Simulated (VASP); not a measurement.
# Te2Pt (P-3m1) in VASP: notebook

Runs on Te2Pt. Level: PBEsol+U. Tasks: single point.

Everything below comes from runs of VASP 6.6.1. Logs are shortened: lines on timing, memory, paths and dates and some standing lists are left out, and cuts for length are marked.

### 1 The crystal as given

The structure is trigonal, space group P-3m1 (No. 164). Conventional cell: a = 4.018 Å, b = 4.018 Å, c = 5.212 Å, α = 90.00°, β = 90.00°, γ = 120.00°. Pt (site symmetry -3m) has 6 Te at 2.66 Å as nearest neighbours. Around Te (site symmetry 3m) lie 3 Pt at 2.66 Å.

### 2 Single point, PBEsol+U, collinear spin, ferromagnetic start

File INCAR:

```
SYSTEM = Te2Pt
PREC     = Accurate       ! precision mode
ENCUT    = 520            ! plane-wave cutoff, eV
EDIFF    = 1E-7           ! SCF threshold, eV
ISMEAR   = 0              ! smearing method
SIGMA    = 0.05           ! smearing width, eV
LREAL    = .FALSE.        ! projectors in reciprocal space
LASPH    = .TRUE.         ! aspherical terms in the spheres
NELM     = 60             ! most SCF steps
ALGO     = Normal         ! electronic algorithm
ISIF     = 2              ! what is computed and relaxed
LWAVE    = .FALSE.        ! write WAVECAR
LCHARG   = .FALSE.        ! write CHGCAR
ISPIN    = 2              ! spin polarisation
MAGMOM   = 0.5 0.5 0 0 0 0 ! initial moments
LORBIT   = 11             ! projections on sites
LMAXMIX  = 4              ! l up to which the mixer works
LDAU     = .TRUE.         ! DFT+U
LDAUTYPE = 2            
LDAUL    = 2 -1           ! shell
LDAUU    = 2 0            ! U, eV
LDAUJ    = 0 0          
LDAUPRINT= 1            
GGA      = PS             ! functional
```

File KPOINTS:

```
regular mesh
0
G
  7 4 5
  0 0 0
```

File POSCAR:

```
Te2Pt
1.0
    4.0179994500      0.0000000000      0.0000000000
   -4.0179994600      6.9593792000      0.0000000000
    0.0000000000      0.0000000000      5.2119993300
Pt Te
2 4
Direct
    0.0000000000      0.0000000000      0.0000000000
    0.0000000000      0.5000000000      0.0000000000
    0.3333333333      0.3333333334      0.2500000000
    0.6666666667      0.1666666666      0.7500000000
    0.3333333333      0.8333333333      0.2500000000
    0.6666666667      0.6666666666      0.7500000000
```

Potentials or basis: VASP PAW PBE potentials, release 64 (Pt, Te).

The run is started by

```console
cat potpaw_PBE.64/Pt/POTCAR potpaw_PBE.64/Te/POTCAR > POTCAR
mpirun -np 1 vasp_std > vasp.out
```

OUTCAR:

```text
SYSTEM = Te2Pt
   PREC = Accurate
   ENCUT = 520
   EDIFF = 1E-7
   ISMEAR = 0
   LREAL = .FALSE.
   LASPH = .TRUE.
   NELM = 60
   ISIF = 2
   ISPIN = 2
   LORBIT = 11
   GGA = PS

 ion  position               nearest neighbor table
   1  0.000  0.000  0.000-   4 2.66   5 2.66   4 2.66   5 2.66   6 2.66   3 2.66
   2  0.000  0.500  0.000-   6 2.66   3 2.66   6 2.66   3 2.66   5 2.66   4 2.66
   3  0.333  0.333  0.250-   2 2.66   2 2.66   1 2.66   4 3.49   4 3.49   6 3.49   6 3.49   4 3.49
                             4 3.49
   4  0.667  0.167  0.750-   1 2.66   1 2.66   2 2.66   3 3.49   3 3.49   5 3.49   5 3.49   3 3.49
                             3 3.49
   5  0.333  0.833  0.250-   1 2.66   1 2.66   2 2.66   6 3.49   6 3.49   4 3.49   4 3.49   6 3.49
                             6 3.49
   6  0.667  0.667  0.750-   2 2.66   2 2.66   1 2.66   5 3.49   5 3.49   3 3.49   3 3.49   5 3.49
                             5 3.49

  LATTYP: Found a simple orthorhombic cell.
 ALAT       =     4.0179994500
 B/A-ratio  =     1.2971627784
 C/A-ratio  =     1.7320508095

  Lattice vectors:

 A1 = (  -4.0179994500,   0.0000000000,   0.0000000000)
 A2 = (   0.0000000000,   0.0000000000,   5.2119993300)
 A3 = (  -0.0000000100,   6.9593792000,   0.0000000000)

Analysis of symmetry for initial positions (statically):
=====================================================================
 Subroutine PRICEL returns following result:

  LATTYP: Found a hexagonal cell.
 ALAT       =     4.0179994500
 C/A-ratio  =     1.2971627784
[... 12 lines left out ...]
 Subroutine GETGRP returns: Found  4 space group operations
 (whereof  4 operations were pure point group operations)
 out of a pool of  8 trial point group operations.

The static configuration has the point symmetry C_2h.

Analysis of symmetry for dynamics (positions and initial velocities):
=====================================================================
 Subroutine PRICEL returns following result:

  LATTYP: Found a hexagonal cell.
 ALAT       =     4.0179994500
 C/A-ratio  =     1.2971627784
[... 12 lines left out ...]
 Subroutine GETGRP returns: Found  4 space group operations
 (whereof  4 operations were pure point group operations)
 out of a pool of  8 trial point group operations.

The dynamic configuration has the point symmetry C_2h.

Analysis of structural, dynamic, and magnetic symmetry:
=====================================================================
 Subroutine PRICEL returns following result:

  LATTYP: Found a hexagonal cell.
 ALAT       =     4.0179994500
 C/A-ratio  =     1.2971627784
[... 12 lines left out ...]
 Subroutine GETGRP returns: Found  4 space group operations
 (whereof  4 operations were pure point group operations)
 out of a pool of  8 trial point group operations.

The overall configuration has the point symmetry C_2h.

 Subroutine INISYM returns: Found  4 space group operations
 (whereof  4 operations are pure point group operations),
 and found     2 'primitive' translations

----------------------------------------------------------------------------------------

                                     Primitive cell

  volume of cell :      72.8710

  direct lattice vectors                    reciprocal lattice vectors
[... 179 lines left out ...]
  o =  0.7481  v = -0.0000  0.7909  0.0076  0.0000 -0.6119  0.0000  0.0000  0.0000  0.0000  0.0000      0.0000  0.0000  0.0000  0.0000  0.0000  0.0000  0.0000  0.0000  0.0000  0.0000
  o =  0.7524  v =  0.0000  0.0000  0.0000  0.0000  0.0000  0.6129  0.0000 -0.0000 -0.7901 -0.0000      0.0000  0.0000  0.0000  0.0000  0.0000  0.0000  0.0000  0.0000  0.0000  0.0000
  o =  0.7524  v =  0.6129  0.0000 -0.0000 -0.7901 -0.0000  0.0000  0.0000  0.0000  0.0000  0.0000      0.0000  0.0000  0.0000  0.0000  0.0000  0.0000  0.0000  0.0000  0.0000  0.0000
  o =  0.8886  v =  0.0000  0.0000  0.0000  0.0000  0.0000 -0.0000  0.0568  0.9947 -0.0000  0.0857      0.0000  0.0000  0.0000  0.0000  0.0000  0.0000  0.0000  0.0000  0.0000  0.0000
  o =  0.8887  v = -0.0000  0.0566  0.9947 -0.0000  0.0854  0.0000  0.0000  0.0000  0.0000  0.0000      0.0000  0.0000  0.0000  0.0000  0.0000  0.0000  0.0000  0.0000  0.0000  0.0000
  o =  0.8900  v =  0.0000  0.0000  0.0000  0.0000  0.0000 -0.0000 -0.6093  0.1026 -0.0000 -0.7863      0.0000  0.0000  0.0000  0.0000  0.0000  0.0000  0.0000  0.0000  0.0000  0.0000
  o =  0.8900  v = -0.0000 -0.6093  0.1022 -0.0000 -0.7863  0.0000  0.0000  0.0000  0.0000  0.0000      0.0000  0.0000  0.0000  0.0000  0.0000  0.0000  0.0000  0.0000  0.0000  0.0000
  o =  0.8901  v =  0.0000  0.0000  0.0000  0.0000  0.0000  0.7901 -0.0000  0.0000  0.6129 -0.0000      0.0000  0.0000  0.0000  0.0000  0.0000  0.0000  0.0000  0.0000  0.0000  0.0000
  o =  0.8901  v =  0.7901 -0.0000  0.0000  0.6129 -0.0000  0.0000  0.0000  0.0000  0.0000  0.0000      0.0000  0.0000  0.0000  0.0000  0.0000  0.0000  0.0000  0.0000  0.0000  0.0000

atom =   2  type =  1  l = 2

 onsite density matrix

spin component  1

  0.8384  0.0000  0.0000  0.0667 -0.0000
  0.0000  0.8012 -0.0009 -0.0000  0.0687
  0.0000 -0.0009  0.8887  0.0000  0.0005
  0.0667 -0.0000  0.0000  0.8041 -0.0000
 -0.0000  0.0687  0.0005 -0.0000  0.8369

spin component  2

  0.8383  0.0000  0.0000  0.0667 -0.0000
  0.0000  0.8012 -0.0009 -0.0000  0.0687
  0.0000 -0.0009  0.8886  0.0000  0.0005
  0.0667 -0.0000  0.0000  0.8041 -0.0000
 -0.0000  0.0687  0.0005 -0.0000  0.8368

 occupancies and eigenvectors

  o =  0.7481  v =  0.0000  0.0000  0.0000  0.0000  0.0000 -0.0000  0.7909  0.0076  0.0000 -0.6119      0.0000  0.0000  0.0000  0.0000  0.0000  0.0000  0.0000  0.0000  0.0000  0.0000
  o =  0.7481  v = -0.0000  0.7909  0.0076  0.0000 -0.6119  0.0000  0.0000  0.0000  0.0000  0.0000      0.0000  0.0000  0.0000  0.0000  0.0000  0.0000  0.0000  0.0000  0.0000  0.0000
  o =  0.7524  v =  0.0000  0.0000  0.0000  0.0000  0.0000  0.6129  0.0000 -0.0000 -0.7901 -0.0000      0.0000  0.0000  0.0000  0.0000  0.0000  0.0000  0.0000  0.0000  0.0000  0.0000
  o =  0.7524  v =  0.6129  0.0000 -0.0000 -0.7901 -0.0000  0.0000  0.0000  0.0000  0.0000  0.0000      0.0000  0.0000  0.0000  0.0000  0.0000  0.0000  0.0000  0.0000  0.0000  0.0000
  o =  0.8886  v =  0.0000  0.0000  0.0000  0.0000  0.0000 -0.0000  0.0568  0.9947 -0.0000  0.0857      0.0000  0.0000  0.0000  0.0000  0.0000  0.0000  0.0000  0.0000  0.0000  0.0000
  o =  0.8887  v = -0.0000  0.0566  0.9947 -0.0000  0.0854  0.0000  0.0000  0.0000  0.0000  0.0000      0.0000  0.0000  0.0000  0.0000  0.0000  0.0000  0.0000  0.0000  0.0000  0.0000
  o =  0.8900  v =  0.0000  0.0000  0.0000  0.0000  0.0000 -0.0000 -0.6093  0.1026 -0.0000 -0.7863      0.0000  0.0000  0.0000  0.0000  0.0000  0.0000  0.0000  0.0000  0.0000  0.0000
  o =  0.8900  v = -0.0000 -0.6093  0.1022 -0.0000 -0.7863  0.0000  0.0000  0.0000  0.0000  0.0000      0.0000  0.0000  0.0000  0.0000  0.0000  0.0000  0.0000  0.0000  0.0000  0.0000
  o =  0.8901  v =  0.0000  0.0000  0.0000  0.0000  0.0000  0.7901 -0.0000  0.0000  0.6129 -0.0000      0.0000  0.0000  0.0000  0.0000  0.0000  0.0000  0.0000  0.0000  0.0000  0.0000
  o =  0.8901  v =  0.7901 -0.0000  0.0000  0.6129 -0.0000  0.0000  0.0000  0.0000  0.0000  0.0000      0.0000  0.0000  0.0000  0.0000  0.0000  0.0000  0.0000  0.0000  0.0000  0.0000

 number of electron      43.9999993 magnetization       0.0000994

 Free energy of the ion-electron system (eV)
  ---------------------------------------------------
  ext. energy  EPLUGINS =         0.00000000
  ---------------------------------------------------
  free energy    TOTEN  =       -27.64763555 eV

  energy without entropy =      -27.64425746  energy(sigma->0) =      -27.64594651

 E-fermi :   8.6687     XC(G=0): -10.6752

 val. band max:        8.6564751774   @ k =  -0.1429  -0.0000   0.2000
 cond. band min:       8.6751612475   @ k =  -0.2857   0.2500   0.0000
 fundamental gap:      0.0186860700
 Fermi energy:         8.6687269411

 spin component 1

 k-point     1 :       0.0000    0.0000    0.0000
  band No.  band energies     occupation
      1      -5.5830      1.00000
      2      -3.5884      1.00000
      3      -3.3195      1.00000
      4      -2.0694      1.00000
      5       1.6843      1.00000
      6       1.7044      1.00000
[... 1433 lines left out ...]
     26      10.6332      0.00000
     27      12.7365      0.00000

 [... further k-points ...]

------------------------ aborting loop because EDIFF is reached ----------------------------------------

  FORCE on cell =-STRESS in cart. coord.  units (eV):
  Direction    XX          YY          ZZ          XY          YZ          ZX
  --------------------------------------------------------------------------------------
  -------------------------------------------------------------------------------------
  Total        2.2317643      2.0542954      1.7558919     -0.0000000     -0.2376357      0.0000000
  in kB       24.5343289     22.5833702     19.3029473     -0.0000000     -2.6123867      0.0000000
  external PRESSURE =      22.1402154 kB  Pullay stress =       0.0000000 kB

 VOLUME and BASIS-vectors are now :
 -----------------------------------------------------------------------------
  energy-cutoff  :      520.00
  volume of cell :      145.74
      direct lattice vectors                 reciprocal lattice vectors
     4.017999450  0.000000000  0.000000000     0.248880074  0.143690978  0.000000000
    -4.017999460  6.959379200  0.000000000     0.000000000  0.143690977  0.000000000
     0.000000000  0.000000000  5.211999330     0.000000000  0.000000000  0.191864952

 POSITION                                       TOTAL-FORCE (eV/Angst)
 -----------------------------------------------------------------------------------
      0.00000      0.00000      0.00000        -0.000000      0.000000      0.000000
     -2.00900      3.47969      0.00000         0.000000     -0.000000      0.000000
     -0.00000      2.31979      1.30300         0.000000     -0.019411      0.560598
      2.00900      1.15990      3.90900        -0.000000      0.019411     -0.560598
     -2.00900      5.79948      1.30300         0.000000     -0.019411      0.560598
     -0.00000      4.63959      3.90900        -0.000000      0.019411     -0.560598
 -----------------------------------------------------------------------------------
    total drift:                               -0.000000      0.000000      0.000000

  FREE ENERGIE OF THE ION-ELECTRON SYSTEM (eV)
  ---------------------------------------------------
  free  energy   TOTEN  =       -27.6476355546 eV

  energy  without entropy=      -27.6442574638  energy(sigma->0) =      -27.64594651

 total charge

# of ion       s       p       d       tot
------------------------------------------
    1        0.670   0.668   8.282   9.620
    2        0.670   0.668   8.282   9.620
    3        1.399   1.863   0.074   3.336
    4        1.399   1.863   0.074   3.336
    5        1.399   1.863   0.074   3.336
    6        1.399   1.863   0.074   3.336
--------------------------------------------------
tot          6.934   8.790  16.859  32.583

 magnetization (x)

# of ion       s       p       d       tot
------------------------------------------
    1       -0.000  -0.000   0.000   0.000
    2       -0.000  -0.000   0.000   0.000
    3        0.000   0.000  -0.000   0.000
    4        0.000   0.000  -0.000   0.000
    5        0.000   0.000  -0.000   0.000
    6        0.000   0.000  -0.000   0.000
--------------------------------------------------
tot          0.000   0.000   0.000   0.000
```

It took 5.6 min on 1 thread of AMD EPYC 9R14 (Zen 4), shared host; peak memory 0.56 GiB.

What came out:

| Item | Value |
| --- | --- |
| Free energy | -27.6476 eV |
| Pressure | 2.2 GPa |
| Largest force | 0.561 eV/Å |
| Band gap on the k mesh | none (metal or under the smearing width) |
| Net moment | 0.00 μB per cell |
| Valence electrons inside the program's atomic spheres | Pt 9.62; Te 3.34 |

Forces on the atoms (eV/Å):
```
Pt   0.000  0.000  0.000
Pt   0.000  0.000  0.000
Te   0.000 -0.019  0.561
Te   0.000  0.019 -0.561
Te   0.000 -0.019  0.561
Te   0.000  0.019 -0.561
```

Stress tensor (GPa, compression positive):
```
 2.45  0.00  0.00
 0.00  2.26 -0.26
 0.00 -0.26  1.93
```

Levels at points of the mesh, in eV from the Fermi level:
Spin up:
```
           k point  band 20  band 21  band 22  band 23  band 24  band 25
(0.00, 0.00, 0.00)    -0.54    -0.53     0.15     1.10     1.10     1.35
(0.00, 0.50, 0.00)    -1.95    -1.01    -1.01     1.33     1.33     1.99
```
Spin down:
```csv
k point,band 18,band 19,band 20,band 21,band 22,band 23,band 24,band 25,band 26,band 27
"(0.00, 0.00, 0.00)",-3.03,-2.97,-0.54,-0.53,0.15,1.10,1.10,1.35,2.56,2.69
"(0.00, 0.50, 0.00)",-2.57,-1.95,-1.95,-1.01,-1.01,1.33,1.33,1.99,1.99,3.58
```

Eigenvalues of the final occupation matrices:
```
    site  spin  trace               eigenvalues
site 1 d     1   4.17  0.75 0.75 0.89 0.89 0.89
site 1 d     2   4.17  0.75 0.75 0.89 0.89 0.89
site 2 d     1   4.17  0.75 0.75 0.89 0.89 0.89
site 2 d     2   4.17  0.75 0.75 0.89 0.89 0.89
```

Caveat: the PAW data sets were made with another functional, which shifts forces and pressure a little; the U is typed as a test and isn't derived for this compound. The run has no spin-orbit coupling, so splittings on Pt, Te are missing.

### 3 Single point, PBEsol+U, collinear spin, antiferromagnetic start

Edit INCAR of step 2 so:

```diff
@@ -14,3 +14,3 @@
 ISPIN    = 2              ! spin polarisation
-MAGMOM   = 0.5 0.5 0 0 0 0 ! initial moments
+MAGMOM   = 0.5 -0.5 0 0 0 0 ! initial moments
 LORBIT   = 11             ! projections on sites
```

KPOINTS is that of step 2.

POSCAR is that of step 2.

Potentials or basis: VASP PAW PBE potentials, release 64 (Pt, Te).

The run is started by

```console
cat potpaw_PBE.64/Pt/POTCAR potpaw_PBE.64/Te/POTCAR > POTCAR
mpirun -np 1 vasp_std > vasp.out
```

It took 5.6 min on 1 thread of AMD EPYC 9R14 (Zen 4), shared host; peak memory 0.56 GiB.

Results (log left out):

| Quantity | Value |
| --- | --- |
| Free energy | -27.6476 eV |
| Pressure | 2.2 GPa |
| Largest force | 0.561 eV/Å |
| Band gap on the k mesh | none (metal or under the smearing width) |
| Net moment | 0.00 μB per cell |
| Valence electrons inside the program's atomic spheres | Pt 9.62; Te 3.34 |

Forces in eV/Å, atoms in the order of the input:
```
Pt   0.000  0.000  0.000
Pt   0.000  0.000  0.000
Te   0.000 -0.019  0.561
Te   0.000  0.019 -0.561
Te   0.000 -0.019  0.561
Te   0.000  0.019 -0.561
```

Stress tensor (GPa, compression positive):
```
 2.45  0.00  0.00
 0.00  2.26 -0.26
 0.00 -0.26  1.93
```

Levels at points of the mesh, in eV from the Fermi level:
Spin up:
| k point | band 18 | band 19 | band 20 | band 21 | band 22 | band 23 | band 24 | band 25 | band 26 |
| --- | --- | --- | --- | --- | --- | --- | --- | --- | --- |
| (0.00, 0.00, 0.00) | -3.03 | -2.97 | -0.54 | -0.53 | 0.15 | 1.10 | 1.10 | 1.35 | 2.56 |
| (0.00, 0.50, 0.00) | -2.57 | -1.95 | -1.95 | -1.01 | -1.01 | 1.33 | 1.33 | 1.99 | 1.99 |
Spin down:
```
           k point  band 19  band 20  band 21  band 22  band 23  band 24  band 25  band 26
(0.00, 0.00, 0.00)    -2.97    -0.54    -0.53     0.15     1.10     1.10     1.35     2.56
(0.00, 0.50, 0.00)    -1.95    -1.95    -1.01    -1.01     1.33     1.33     1.99     1.99
```

Eigenvalues of the final occupation matrices:
```csv
site,spin,trace,eigenvalues
site 1 d,1,4.17,0.75 0.75 0.89 0.89 0.89
site 1 d,2,4.17,0.75 0.75 0.89 0.89 0.89
site 2 d,1,4.17,0.75 0.75 0.89 0.89 0.89
site 2 d,2,4.17,0.75 0.75 0.89 0.89 0.89
```

Caveat: the PAW data sets were made with another functional, which shifts forces and pressure a little; the U is typed as a test and isn't derived for this compound.
